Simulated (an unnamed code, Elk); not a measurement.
Co L3-edge absorption of Co

```yaml
crystal:
  lattice:
    - [2.51900, 0.00000, 0.00000]
    - [-1.25950, 2.18152, 0.00000]
    - [0.00000, 0.00000, 4.09100]
  atoms:
    - { symbol: Co, position: [0.33333, 0.66667, 0.25000] }
    - { symbol: Co, position: [0.66667, 0.33333, 0.75000] }
```

Atom numbers follow the list: Co1, Co2.

The cell comes from COD entry 9011615, which wasn't checked; take it as a given geometry. It differs from other determinations.

Runs of this kind can end on a higher state of the open shell or of the magnetic order, so this needn't be the ground state of the method.

These are results of Elk 11.2.3 with local patches, DFT, PBE, all-electron APW+lo, Dirac cores, scalar-relativistic bands with second-variational spin-orbit coupling, not measurements.

Settings: a Γ-centred 15×15×8 k mesh, Fermi–Dirac smearing of 0.272 eV, R·Kmax = 8 on the mean sphere radius, lmax = 10, spin-polarised from start moments Co1 up, Co2 up, magnetisation along z, ending with a spin moment of 3.00 μB in the cell; the unnamed code's LAPW agrees with Elk's plain run of this crystal in finding no gap and within 0.2 μB a magnetic atom in the moment (where the two part, Elk's levels and gaps are left out); second-variational spin–orbit splittings of p shells run somewhat low.

The Co 2p shell is put among the bands by a local orbital, and Im ε is summed over dipole transitions between independent particles: no core hole and no many-body shifts, Lorentzian width 0.27 eV, then smoothed by a Gaussian of σ = 0.45 eV. The mean is that of the xx, yy and zz components. Energies count from the threshold (the core level to the lowest empty state), 757 eV on the Kohn–Sham scale; measured edges lie higher. Transitions from the deeper spin–orbit partner start 14.9 eV higher and lie outside the range shown. Heights depend on the basis, and the smearing of the occupations adds weight just under the threshold. Peak positions grow less certain, by 1 to 2 eV, past some 12 eV over an onset, and fine ripples come from the finite k mesh.

(1) Where do the distinct peaks (prominence of 5 units or more within the range shown) of the orientation-averaged spectrum lie (height, with the largest as 100)?

(2) Tabulate the spectrum, scaled to 100 at the maximum of the mean.

Results:

(1) 1.0 eV (100), 8.5 eV (18).

(2) 
```csv
E − threshold (eV),mean
-1.5,7
-0.6,25
0.3,69
1.2,99
2.0,51
2.9,25
3.8,18
4.7,14
5.5,11
6.4,8
7.3,11
8.2,17
9.0,17
9.9,16
10.8,15
11.7,13
12.5,12
13.4,15
```

Wall-clock times with 2 atoms in the input: unnamed code, 1.7 min on one thread (processor not recorded). Some hosts were shared with other jobs. The unnamed code was a development build.
